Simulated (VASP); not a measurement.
Write the native input for VASP 6.6.1 that does the following.

| Quantity | Value |
| --- | --- |
| Task | single point |
| Functional | PBE |
| Potentials or basis | VASP PAW PBE potentials, release 64 (Tb, Si) |
| Cutoff | 900 eV |
| k mesh | 8 × 8 × 7 |
| Occupations | gaussian, width 0.02 eV |
| Spin | collinear spin, ferromagnetic start |
| Starting moments | [6.0, 0.0, 0.0] μB |
| Further INCAR settings | ADDGRID = False; ALGO = Normal; EDIFF = 1e-08 |

The structure of TbSi2 lies in POSCAR:

```
TbSi2
1.0
    3.8470000000      0.0000000000      0.0000000000
   -1.9235000000      3.3315997284      0.0000000000
    0.0000000000      0.0000000000      4.1460000000
Tb Si
1 2
Direct
    0.0000000000      0.0000000000      0.0000000000
    0.6666666667      0.3333333333      0.5000000000
    0.3333333333      0.6666666667      0.5000000000
```

One way to write it, as run:

INCAR

```
SYSTEM = TbSi2
PREC = Accurate
ENCUT = 900
EDIFF = 1E-8
ISMEAR = 0
SIGMA = 0.02
LREAL = .FALSE.
LASPH = .TRUE.
NELM = 100
ALGO = Normal
ISIF = 2
LWAVE = .FALSE.
LCHARG = .FALSE.
ISPIN = 2
MAGMOM = 6 0 0
LORBIT = 11
LMAXMIX = 6
GGA = PE
ADDGRID = .FALSE.
```

KPOINTS

```
Automatic mesh
0
G
  8 8 7
  0 0 0
```

Potentials or basis: VASP PAW PBE potentials, release 64 (Tb, Si).

Launch:

```sh
$ cat potpaw_PBE.64/Tb/POTCAR potpaw_PBE.64/Si/POTCAR > POTCAR
$ mpirun -np 1 vasp_std > vasp.out
```

It gave:

```
Pressure                                              : 9.7 GPa
Band gap on the k mesh                                : none (metal or under the smearing width)
Net moment                                            : 5.48 μB per cell
Site moments                                          : Tb +5.64; Si -0.04 μB
Valence electrons inside the program's atomic spheres : Tb 16.36; Si 1.75
```

Caveat: the magnetic or orbital state may not be the lowest; spin-orbit coupling is left out, which moves the levels of the heavy elements; without U or exact exchange the f levels are misplaced, which can close gaps and shift moments and volumes.

Run time: 15 min on 1 thread of Intel(R) Xeon(R) Platinum 8259CL CPU @ 2.50GHz (Skylake/Cascade Lake), with other jobs on the host, peak memory 0.43 GiB.
